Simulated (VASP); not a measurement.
## NbB2: core levels with PBEsol

Crystal: NbB2.

```
Nb B
1.0
     4.62900    2.67255    0.00000
    -4.62900    2.67255    0.00000
     0.00000    0.00000    6.61200
Nb B
6 12
Direct
  0.00000 0.00000 0.00000
  0.00000 0.00000 0.50000
  0.33333 0.66667 0.00000
  0.33333 0.66667 0.50000
  0.66667 0.33333 0.00000
  0.66667 0.33333 0.50000
  0.33333 0.33333 0.25000
  0.33333 0.33333 0.75000
  0.66667 0.00000 0.25000
  0.66667 0.00000 0.75000
  0.00000 0.66667 0.25000
  0.00000 0.66667 0.75000
  0.33333 0.00000 0.25000
  0.33333 0.00000 0.75000
  0.66667 0.66667 0.25000
  0.66667 0.66667 0.75000
  0.00000 0.33333 0.25000
  0.00000 0.33333 0.75000
```

* Program: VASP 6.6.1
* Task: core levels
* Functional: PBEsol
* Potentials or basis: VASP PAW PBE potentials, release 64 (Nb_sv, B)
* Cutoff: 520 eV
* k mesh: 7 × 7 × 5
* Occupations: methfessel-paxton, width 0.1 eV
* Spin: no spin polarisation
* Further INCAR settings: ALGO = Fast; EDIFF = 1e-06; NELECT = 114.5

| Property | Result |
| --- | --- |
| Largest force | 0.044 eV/Å |
| Band gap on the k mesh | none (metal or under the smearing width) |

Forces on the atoms (eV/Å):
```
Nb   0.000  0.000  0.000
Nb   0.000  0.000  0.000
Nb   0.000  0.000  0.000
Nb   0.000  0.000  0.000
Nb   0.000  0.000  0.000
Nb   0.000  0.000  0.000
B    0.000 -0.028 -0.034
B    0.000 -0.028  0.034
B    0.024  0.014 -0.034
B    0.024  0.014  0.034
B   -0.024  0.014 -0.034
B   -0.024  0.014  0.034
B   -0.024 -0.014 -0.034
B   -0.024 -0.014  0.034
B    0.000  0.028 -0.034
B    0.000  0.028  0.034
B    0.024 -0.014 -0.034
B    0.024 -0.014  0.034
```

Levels at points of the mesh, in eV from the Fermi level:
| k point | band 55 | band 56 | band 57 | band 58 | band 59 | band 60 |
| --- | --- | --- | --- | --- | --- | --- |
| (0.00, 0.00, 0.00) | -1.91 | -1.34 | -1.34 | -0.16 | -0.16 | -0.02 |

Core levels (eV, on the scale of the bands):
```csv
atom,levels
1 Nb,"1s -18810.6, 2s -2635.1, 2p -2353.4, 3s -435.6, 3p -343.5, 3d -193.6"
2 Nb,"1s -18789.8, 2s -2615.0, 2p -2333.1, 3s -423.5, 3p -331.4, 3d -180.9"
3 Nb,"1s -18789.8, 2s -2615.1, 2p -2333.2, 3s -423.5, 3p -331.4, 3d -180.9"
4 Nb,"1s -18789.8, 2s -2615.1, 2p -2333.2, 3s -423.5, 3p -331.4, 3d -180.9"
5 Nb,"1s -18789.8, 2s -2615.1, 2p -2333.2, 3s -423.5, 3p -331.4, 3d -180.9"
6 Nb,"1s -18789.8, 2s -2615.1, 2p -2333.2, 3s -423.5, 3p -331.4, 3d -180.9"
```

It took 5 min on 4 MPI ranks on Intel(R) Xeon(R) Platinum 8488C (Sapphire Rapids) (shared host), peak memory 0.42 GiB a rank.

Caveat: the cell is charged against a uniform background, so pressure and absolute levels hang on convention; the PAW data sets were made with another functional, which shifts forces and pressure a little.
